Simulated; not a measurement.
NbRh, one cell by several methods

```
Nb Rh
1.0
     2.84200    0.00000    0.00000
     0.00000    2.84200    0.00000
     0.00000    0.00000    3.80900
Nb Rh
1 1
Direct
  0.00000 0.00000 0.00000
  0.50000 0.50000 0.50000
```

Atoms are numbered in the order listed.

The geometry is COD entry 2310202, unchecked; take it as a test cell.

Methods: DFT, PBE, PAW with the program's default frozen-core files, fully relativistic files with spin-orbit coupling; DFT, PBE, all-electron LAPW, Dirac equation with spin-orbit coupling.

For PAW: a Γ-centred 14×14×11 k mesh, Fermi–Dirac smearing of 0.05 eV, cutoff 420 eV, no spin polarisation. LAPW targets a basis error of 1 meV/atom. The runs share mesh, smearing and spin set-up. Plane-wave (PAW) pressures include the program's estimate of the Pulay term.

Stress and pressure are positive in compression.

Levels count from the Fermi level.

PAW results:

| quantity | PAW |
| --- | --- |
| pressure (GPa) | 7.65 |
| stress xx (GPa) | 6.97 |
| stress zz (GPa) | 9.02 |
| highest filled level at X (eV) | -1.297 |
| lowest empty level at X (eV) | 1.243 |
| highest filled level at A (eV) | -1.303 |
| lowest empty level at A (eV) | 0.549 |
| highest filled level at M (eV) | -4.894 |
| lowest empty level at M (eV) | 0.533 |

Q: What does LAPW (all electrons) give for the same quantities?

A: 
```csv
quantity,LAPW
pressure (GPa),7.66
stress xx (GPa),6.98
stress zz (GPa),9.02
highest filled level at X (eV),-1.296
lowest empty level at X (eV),1.242
highest filled level at A (eV),-1.301
lowest empty level at A (eV),0.549
highest filled level at M (eV),-4.894
lowest empty level at M (eV),0.533
```

Of two timed runs behind this (inputs of 2 atoms), the shorter took 69 s of wall time and the longer 16 min, on one thread of Arm Neoverse V1. Launch command: `dft run input.yaml --threads 1 --pin off --max-ram 2048MiB --backend cpu --events-out ev --progress --plain --runs-dir out`. The hosts were shared with other jobs. The program was a development build.
